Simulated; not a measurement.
Input and command of a calculation (plane waves; scalar-relativistic PAW potentials unless the input names others):

```yaml
crystal:
  lattice:
    - [4.8965512131, 0.0, 0.0]
    - [0.0, 5.2123932236, 0.0]
    - [0.0, 0.0, 3.2168418242]
  atoms:
    - { symbol: B, position: [0.0, 0.0, 0.0] }
    - { symbol: B, position: [0.5, 0.5, 0.5] }
    - { symbol: Pd, position: [0.2652288637, 0.3389984091, 0.0] }
    - { symbol: Pd, position: [0.7347711363, 0.6610015909, 0.0] }
    - { symbol: Pd, position: [0.7652288637, 0.1610015909, 0.5] }
    - { symbol: Pd, position: [0.2347711363, 0.8389984091, 0.5] }
basis:
  ecutwfc: 420
kpoints:
  mp_grid: { grid: [8, 8, 12] }
hamiltonian:
  xc: pbe
scf:
  occupations: { method: fermi_dirac, width: 0.3 }
  n_extra_bands: 0
  max_iter: 60
output:
  forces: true
  eigenvalues: true
  stress: true
```

```bash
dft run input.yaml --threads 1 --pin off --max-ram 2560MiB --backend cpu --events-out ev --progress --plain --runs-dir out
```

Task: What will the program do with this input?

Result: The program refuses it, because of too few bands (scf.n_extra_bands: not typed → 0). Also changed, but not at fault: scf.occupations: {"method": "gaussian", "width": 0.1} → {"method": "fermi_dirac", "width": 0.3}. With the sound run's settings it is accepted.

Abridged log:
```
Error: inconsistent input (scf.n_extra_bands, scf.occupations.method): n_bands = 39 leaves no empty band above the 39 bands per channel that the deck's 78 electrons occupy, and the occupations search for the Fermi level (a smearing at a finite width, or tetrahedra): a level found among occupied bands alone can fill a metal as an insulator; raise scf.n_extra_bands until at least 40 bands are solved (omitted, it auto-derives to 50) (see scf.n_extra_bands in the input reference)
```